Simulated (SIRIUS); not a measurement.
# CsH (Fm-3m) in SIRIUS: further runs

Runs on CsH. Level: LDA. Tasks: equation of state.

Everything below comes from runs of SIRIUS 7.12.0. Logs are shortened: lines on timing, memory, paths and dates and some standing lists are left out, and cuts for length are marked. The log counts tension as positive stress, the text compression.

## Step 1: Starting point

It takes space group Fm-3m (No. 225, cubic). Conventional cell: a = 6.376 Å, b = 6.376 Å, c = 6.376 Å, α = 90.00°, β = 90.00°, γ = 90.00°. Around Cs (site symmetry m-3m) lie 6 H at 3.19 Å. H (site symmetry m-3m) has 6 Cs at 3.19 Å as nearest neighbours.

## Step 2: Equation of state, LDA, 30.46 Å³/atom (volume scaled by 0.94)

The input, sirius.json:

```json
{
  "control": {
    "processing_unit": "cpu",
    "std_evp_solver_name": "lapack",
    "gen_evp_solver_name": "lapack",
    "verbosity": 2,
    "print_forces": false,
    "ortho_rf": true,
    "use_second_variation": true,
    "rmt_max": 3.0,
    "num_bands_to_print": 20,
    "save_wf": true
  },
  "parameters": {
    "electronic_structure_method": "full_potential_lapwlo",
    "xc_functionals": ["XC_LDA_X", "XC_LDA_C_PW"],
    "core_relativity": "dirac",
    "valence_relativity": "iora",
    "num_fv_states": 20,
    "smearing": "fermi_dirac",
    "smearing_width": 0.0018374661,
    "pw_cutoff": 20,
    "gk_cutoff": 3.54,
    "lmax_apw": 10,
    "lmax_rho": 8,
    "lmax_pot": 8,
    "num_mag_dims": 0,
    "auto_rmt": 0,
    "ngridk": [7, 7, 7],
    "shiftk": [0, 0, 0],
    "num_dft_iter": 80,
    "energy_tol": 1e-07,
    "density_tol": 1e-05,
    "use_symmetry": true
  },
  "settings": {"tol_ne": 1e-10},
  "iterative_solver": {"type": "exact"},
  "mixer": {"type": "anderson", "beta": 0.5, "max_history": 8},
  "unit_cell": {
    "lattice_vectors": [[0.0, 5.9014644816, 5.9014644816], [5.9014644816, 0.0, 5.9014644816], [5.9014644816, 5.9014644816, 0.0]],
    "atom_types": ["Cs", "H"],
    "atom_files": {"Cs": "Cs.json", "H": "H.json"},
    "atoms": {"Cs": [[0.0, 0.0, 0.0]], "H": [[0.5, 0.5, 0.5]]}
  }
}
```

The input, Cs.json:

```json
{
  "name": "cesium",
  "symbol": "Cs",
  "number": 55,
  "mass": 132.9054519,
  "rmin": 1e-06,
  "rmt": 2.54,
  "nrmt": 800,
  "rinf": 22.7,
  "core": "1s2s2p3s3p3d4s",
  "valence": [
    {"basis": [{"enu": -0.11, "dme": 0, "n": 0, "auto": 0}, {"enu": -0.11, "dme": 1, "n": 0, "auto": 0}]},
    {"l": 0, "n": 1, "basis": [{"enu": -0.01, "dme": 0, "n": 0, "auto": 0}]},
    {"l": 1, "n": 2, "basis": [{"enu": -0.1693, "dme": 0, "n": 0, "auto": 0}]},
    {"l": 2, "n": 3, "basis": [{"enu": -0.01, "dme": 0, "n": 0, "auto": 0}]},
    {"l": 3, "n": 4, "basis": [{"enu": -0.01, "dme": 0, "n": 0, "auto": 0}]}
  ],
  "lo": [
    {"l": 0, "basis": [{"enu": -0.01, "dme": 0, "n": 0, "auto": 0}, {"enu": -0.01, "dme": 1, "n": 0, "auto": 0}]},
    {
      "l": 0,
      "basis": [{"enu": -0.9146, "dme": 0, "n": 5, "auto": 1}, {"enu": -0.9146, "dme": 1, "n": 5, "auto": 1}]
    },
    {
      "l": 0,
      "basis": [{"enu": -0.9146, "dme": 1, "n": 5, "auto": 1}, {"enu": -0.01, "dme": 0, "n": 0, "auto": 0}]
    },
    {"l": 0, "basis": [{"enu": -0.01, "dme": 0, "n": 0, "auto": 0}, {"enu": 2.47, "dme": 0, "n": 0, "auto": 0}]},
    {
      "l": 1,
      "basis": [{"enu": -0.1693, "dme": 0, "n": 0, "auto": 0}, {"enu": -0.1693, "dme": 1, "n": 0, "auto": 0}]
    },
    {
      "l": 1,
      "basis": [{"enu": -5.8179, "dme": 0, "n": 4, "auto": 1}, {"enu": -5.8179, "dme": 1, "n": 4, "auto": 1}]
    },
    {
      "l": 1,
      "basis": [{"enu": -5.8179, "dme": 1, "n": 4, "auto": 1}, {"enu": -0.1693, "dme": 0, "n": 0, "auto": 0}]
    },
    {
      "l": 1,
      "basis": [{"enu": -0.1693, "dme": 0, "n": 0, "auto": 0}, {"enu": 2.6828, "dme": 0, "n": 0, "auto": 0}]
    },
    {"l": 2, "basis": [{"enu": -0.01, "dme": 0, "n": 0, "auto": 0}, {"enu": -0.01, "dme": 1, "n": 0, "auto": 0}]},
    {
      "l": 2,
      "basis": [{"enu": -2.6603, "dme": 0, "n": 4, "auto": 1}, {"enu": -2.6603, "dme": 1, "n": 4, "auto": 1}]
    },
    {
      "l": 2,
      "basis": [{"enu": -2.6603, "dme": 1, "n": 4, "auto": 1}, {"enu": -0.01, "dme": 0, "n": 0, "auto": 0}]
    },
    {"l": 2, "basis": [{"enu": -0.01, "dme": 0, "n": 0, "auto": 0}, {"enu": 3.214, "dme": 0, "n": 0, "auto": 0}]},
    {"l": 3, "basis": [{"enu": -0.01, "dme": 0, "n": 0, "auto": 0}, {"enu": -0.01, "dme": 1, "n": 0, "auto": 0}]},
    {"l": 3, "basis": [{"enu": -0.01, "dme": 0, "n": 0, "auto": 0}, {"enu": 2.687, "dme": 0, "n": 0, "auto": 0}]}
  ],
  "free_atom": [... radial grid and density of the free atom, the start of the SCF ...]
}
```

The input, H.json:

```json
{
  "name": "hydrogen",
  "symbol": "H",
  "number": 1,
  "mass": 1.00794,
  "rmin": 1e-06,
  "rmt": 1.14,
  "nrmt": 800,
  "rinf": 15.07,
  "core": "",
  "valence": [
    {"basis": [{"enu": -0.11, "dme": 0, "n": 0, "auto": 0}, {"enu": -0.11, "dme": 1, "n": 0, "auto": 0}]},
    {"l": 0, "n": 1, "basis": [{"enu": -0.01, "dme": 0, "n": 0, "auto": 0}]},
    {"l": 1, "n": 2, "basis": [{"enu": -0.01, "dme": 0, "n": 0, "auto": 0}]},
    {"l": 2, "n": 3, "basis": [{"enu": -0.01, "dme": 0, "n": 0, "auto": 0}]},
    {"l": 3, "n": 4, "basis": [{"enu": -0.01, "dme": 0, "n": 0, "auto": 0}]}
  ],
  "lo": [
    {"l": 0, "basis": [{"enu": -0.01, "dme": 0, "n": 0, "auto": 0}, {"enu": -0.01, "dme": 1, "n": 0, "auto": 0}]},
    {"l": 0, "basis": [{"enu": -0.01, "dme": 1, "n": 0, "auto": 0}, {"enu": -0.01, "dme": 2, "n": 0, "auto": 0}]},
    {
      "l": 0,
      "basis": [{"enu": -0.01, "dme": 0, "n": 0, "auto": 0}, {"enu": 9.2236, "dme": 0, "n": 0, "auto": 0}]
    },
    {"l": 1, "basis": [{"enu": -0.01, "dme": 0, "n": 0, "auto": 0}, {"enu": -0.01, "dme": 1, "n": 0, "auto": 0}]},
    {"l": 1, "basis": [{"enu": -0.01, "dme": 1, "n": 0, "auto": 0}, {"enu": -0.01, "dme": 2, "n": 0, "auto": 0}]},
    {
      "l": 1,
      "basis": [{"enu": -0.01, "dme": 0, "n": 0, "auto": 0}, {"enu": 10.6087, "dme": 0, "n": 0, "auto": 0}]
    },
    {"l": 2, "basis": [{"enu": -0.01, "dme": 0, "n": 0, "auto": 0}, {"enu": -0.01, "dme": 1, "n": 0, "auto": 0}]},
    {"l": 2, "basis": [{"enu": -0.01, "dme": 1, "n": 0, "auto": 0}, {"enu": -0.01, "dme": 2, "n": 0, "auto": 0}]},
    {"l": 3, "basis": [{"enu": -0.01, "dme": 0, "n": 0, "auto": 0}, {"enu": -0.01, "dme": 1, "n": 0, "auto": 0}]}
  ],
  "free_atom": [... radial grid and density of the free atom, the start of the SCF ...]
}
```

The input, sirius_start.json:

```json
{
  "control": {
    "processing_unit": "cpu",
    "std_evp_solver_name": "lapack",
    "gen_evp_solver_name": "lapack",
    "verbosity": 1,
    "print_forces": false,
    "ortho_rf": true,
    "use_second_variation": true,
    "rmt_max": 3.0,
    "num_bands_to_print": 20,
    "save_wf": false
  },
  "parameters": {
    "electronic_structure_method": "full_potential_lapwlo",
    "xc_functionals": ["XC_LDA_X", "XC_LDA_C_PW"],
    "core_relativity": "dirac",
    "valence_relativity": "iora",
    "num_fv_states": 20,
    "smearing": "fermi_dirac",
    "smearing_width": 0.0055123983,
    "pw_cutoff": 20,
    "gk_cutoff": 2.83,
    "lmax_apw": 10,
    "lmax_rho": 8,
    "lmax_pot": 8,
    "num_mag_dims": 0,
    "auto_rmt": 0,
    "ngridk": [3, 3, 3],
    "shiftk": [0, 0, 0],
    "num_dft_iter": 30,
    "energy_tol": 0.01,
    "density_tol": 0.05,
    "use_symmetry": true
  },
  "settings": {"tol_ne": 1e-10},
  "iterative_solver": {"type": "exact"},
  "mixer": {"type": "anderson", "beta": 0.5, "max_history": 8},
  "unit_cell": {
    "lattice_vectors": [[0.0, 5.9014644816, 5.9014644816], [5.9014644816, 0.0, 5.9014644816], [5.9014644816, 5.9014644816, 0.0]],
    "atom_types": ["Cs", "H"],
    "atom_files": {"Cs": "Cs.json", "H": "H.json"},
    "atoms": {"Cs": [[0.0, 0.0, 0.0]], "H": [[0.5, 0.5, 0.5]]}
  }
}
```

Potentials or basis: all-electron FP-LAPW, apw+lo standard.

The run is started by

```sh
> OMP_NUM_THREADS=1 sirius.scf --input=sirius_start.json --output=start.json
> OMP_NUM_THREADS=1 sirius.scf --input=sirius.json --output=output.json --task=1
```

Log:

```text
[info] SIRIUS version : 7.12.0
[info] number of MPI ranks           : 1
[info] MPI grid                      : 1 1
[info] maximum number of OMP threads : 1
[fft] FFT context for density and potential
[fft] =====================================
[fft]   plane wave cutoff                     : 20
[fft]   grid size                             : 60 60 60   total : 216000
[fft]   grid limits                           : -29 30   -29 30   -29 30
[fft]   number of G-vectors within the cutoff : 55465
[fft]   number of G-shells                    : 1437
[fft] FFT context for coarse grid
[fft] =====================================
[fft]   plane wave cutoff                     : 7.08
[fft]   grid size                             : 24 24 24   total : 13824
[fft]   grid limits                           : -11 12   -11 12   -11 12
[fft]   number of G-vectors within the cutoff : 2445
[fft]   number of G-shells                    : 91
[unit cell] lattice vectors
[unit cell]   a1 :       0.0000000000      5.9014644816      5.9014644816
[unit cell]   a2 :       5.9014644816      0.0000000000      5.9014644816
[unit cell]   a3 :       5.9014644816      5.9014644816      0.0000000000
[unit cell] reciprocal lattice vectors
[unit cell]   b1 :      -0.5323411949      0.5323411949      0.5323411949
[unit cell]   b2 :       0.5323411949     -0.5323411949      0.5323411949
[unit cell]   b3 :       0.5323411949      0.5323411949     -0.5323411949
[unit cell] unit cell volume :       411.06394756 [a.u.^3]
[unit cell] 1/sqrt(omega)    :         0.04932253
[unit cell] MT volume        :        74.84785016 (18.21%)
[unit cell] IT volume        :       336.21609739 (81.79%)
[unit cell] number of atom types : 2
[unit cell] type id : 0 symbol : Cs mt_radius :   2.540000 num_atoms : 1
[unit cell] type id : 1 symbol :  H mt_radius :   1.140000 num_atoms : 1
[unit cell] total number of atoms : 2
[... 338 lines left out ...]
[diagonalize] ik:    1   -5.601162   -5.601162   -5.601162   -2.435936   -2.435935   -2.435935   -2.435765   -2.435765   -0.700040   -0.205875   -0.198328   -0.198328    0.030888    0.249404    0.280098    0.280098    0.296690    0.329945    0.329945    0.417471
[diagonalize] ik:    2   -5.601162   -5.601162   -5.601162   -2.435938   -2.435936   -2.435936   -2.435761   -2.435761   -0.698474   -0.222337   -0.200109   -0.200109    0.059839    0.201908    0.272732    0.272732    0.305784    0.342392    0.342392    0.483352
[diagonalize] ik:    3   -5.601162   -5.601162   -5.601162   -2.435936   -2.435936   -2.435934   -2.435763   -2.435763   -0.697196   -0.233919   -0.201504   -0.201504    0.086310    0.166015    0.259974    0.259974    0.338566    0.388213    0.388213    0.471799
[diagonalize] ik:    4   -5.601162   -5.601162   -5.601162   -2.435935   -2.435935   -2.435935   -2.435765   -2.435764   -0.699813   -0.205735   -0.199930   -0.199930    0.033666    0.248510    0.267353    0.285871    0.285871    0.335850    0.354137    0.428623
[diagonalize] ...
[diagonalize] ik:   15   -5.601163   -5.601162   -5.601162   -2.435942   -2.435934   -2.435931   -2.435765   -2.435764   -0.695835   -0.228069   -0.213515   -0.208854    0.046551    0.199105    0.281319    0.345962    0.346426    0.409746    0.421839    0.443113
[diagonalize] ik:   16   -5.601162   -5.601162   -5.601162   -2.435940   -2.435938   -2.435934   -2.435767   -2.435762   -0.697370   -0.223609   -0.208669   -0.203123    0.062487    0.218648    0.222619    0.295588    0.323943    0.367513    0.404627    0.467876
[diagonalize] ik:   17   -5.601162   -5.601162   -5.601162   -2.435936   -2.435934   -2.435934   -2.435764   -2.435760   -0.696418   -0.227734   -0.212953   -0.205453    0.069394    0.201296    0.240397    0.288589    0.351519    0.381970    0.409143    0.453375
[diagonalize] ik:   18   -5.601162   -5.601162   -5.601162   -2.435935   -2.435931   -2.435931   -2.435763   -2.435758   -0.696015   -0.226407   -0.213243   -0.209818    0.053625    0.209445    0.254417    0.307737    0.375592    0.396110    0.418045    0.449704
[diagonalize] ik:   19   -5.601162   -5.601162   -5.601162   -2.435935   -2.435933   -2.435931   -2.435763   -2.435759   -0.695903   -0.221738   -0.220650   -0.209201    0.060790    0.218291    0.246017    0.286276    0.373012    0.390484    0.413102    0.457598
[generate_core_charge_density] atom class : 0
[generate_core_charge_density]   n,l,k : 1 0 1  energy :       -1312.94501246
[generate_core_charge_density]   n,l,k : 2 0 1  energy :        -205.68846075
[generate_core_charge_density]   n,l,k : 2 1 1  energy :        -193.58334439
[generate_core_charge_density]   n,l,k : 2 1 2  energy :        -180.65330076
[generate_core_charge_density]   n,l,k : 3 0 1  energy :         -42.52226260
[generate_core_charge_density]   n,l,k : 3 1 1  energy :         -37.45593487
[generate_core_charge_density]   n,l,k : 3 1 2  energy :         -34.97888834
[generate_core_charge_density]   n,l,k : 3 2 2  energy :         -26.04359773
[generate_core_charge_density]   n,l,k : 3 2 3  energy :         -25.51701719
[generate_core_charge_density]   n,l,k : 4 0 1  energy :          -7.77839108
[generate_core_charge_density] atom class : 1
[... 21 lines left out ...]
[find] valence_eval_sum               :     -60.40776194
[find] core_eval_sum                  :   -4719.62970457
[find] kinetic energy                 :    8284.93411728
[find] enuc                           :   -9474.17691788
[find] <rho|V^{XC}>                   :    -247.89808327
[find] <rho|E^{XC}>                   :    -186.88954291
[find] <mag|B^{XC}>                   :       0.00000000
[find] <rho|V^{H}>                    :  -12817.07350053
[find] smearing (-TS)                 :      -0.00000000
[find] SCF correction                 :       0.00000394
[find] Total energy                   :   -7784.66908983 (Ha),  -15569.33817966 (Ry)
[find] Free energy (E-TS)             :   -7784.66908983 (Ha),  -15569.33817966 (Ry)
[find] band gap (eV)                  :       2.16518872
[find] Efermi                         :       0.12994753
[find] iteration : 6, RMS (target) : 6.4965e-07 (1.0000e-05) , energy difference (target) : -1.1378e-08 (1.0000e-07)
[find] converged after 7 SCF iterations!
[find] Charges and magnetic moments
[find] --------------------------------------------------------------------------------
[find] atom      charge    core leakage
[find] --------------------------------------------------------------------------------
[find]    0   52.431564    2.773730e-06
[find]    1    0.487251    0.000000e+00
[find] total core leakage    : 2.77372951e-06
[find] interstitial charge   : 3.081181
[find] total charge          : 55.999996
[find] Energy
[find] --------------------------------------------------------------------------------
[find] valence_eval_sum               :     -60.40776194
[find] core_eval_sum                  :   -4719.62970457
[find] kinetic energy                 :    8284.93411728
[find] enuc                           :   -9474.17691788
[find] <rho|V^{XC}>                   :    -247.89808327
[find] <rho|E^{XC}>                   :    -186.88954291
[find] <mag|B^{XC}>                   :       0.00000000
[find] <rho|V^{H}>                    :  -12817.07350053
[find] smearing (-TS)                 :      -0.00000000
[find] SCF correction                 :       0.00000394
[find] Total energy                   :   -7784.66908983 (Ha),  -15569.33817966 (Ry)
[find] Free energy (E-TS)             :   -7784.66908983 (Ha),  -15569.33817966 (Ry)
[find] band gap (eV)                  :       2.16518872
[find] Efermi                         :       0.12994753
```

Wall time 43 s (1 thread of Arm Neoverse V2, shared host); peak memory 0.47 GiB.

What came out:

```
Free energy                                       : -211831.6374 eV
Band gap on the k mesh                            : 2.17 eV, direct
All electrons inside the program's atomic spheres : Cs 52.43; H 0.49 (radii Cs 2.54, H 1.14 bohr)
```

Caveat: spin-orbit coupling is left out, which moves the levels of the heavy elements; an odd mesh through Γ misses points on the zone boundary, where band edges often lie.

[end of part 1 of 3]
